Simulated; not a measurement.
## BN: the effect of functional

BN:

```xyz
4
Lattice="2.5018 0.0000 0.0000 -1.2509 2.1666 0.0000 0.0000 0.0000 4.1406" Properties=species:S:1:pos:R:3 pbc="T T T"
N     0.0000    1.4444    0.5187
N     1.2509    0.7222    2.5890
B     0.0000    1.4444    2.0691
B     1.2509    0.7222    4.1394
```

Measurements of this composition are mostly on another form, of space group No. 194.

The cell isn't the ideal one: volume scaled by 0.94.

Alike in all runs:

* Program: an electronic-structure code
* Task: single point
* Potentials or basis: all-electron LAPW, scalar-relativistic
* Basis error allowed: 0.002 eV/atom
* k mesh: 12 × 12 × 6
* Occupations: fermi-dirac, width 0.05 eV
* Spin: no spin polarisation

```tsv
functional	cutoff	gap on the mesh (eV)	pressure (GPa)	largest force (eV/Å)
LDA	429 eV (chosen from the basis error)	4.88	10.8	0.03
PBEsol	427 eV (chosen from the basis error)	?	?	?
r2SCAN	426 eV (chosen from the basis error)	5.65	21.2	0.03
```

Q: What does the run with functional PBEsol give?

A: gap on the mesh 4.87 eV; pressure 19.4 GPa; largest force 0.04 eV/Å.

A k mesh can miss the band edges.

Runs at the PBE level aren't shown here.

Wall times with 4 atoms in the input: PBEsol single point, 13 s; LDA single point, 13 s; r2SCAN single point, 14 s. They ran on 2 threads of Arm Neoverse V1. The times give a sense of scale, and aren't a controlled comparison. The hosts were shared, and the program was a development build.
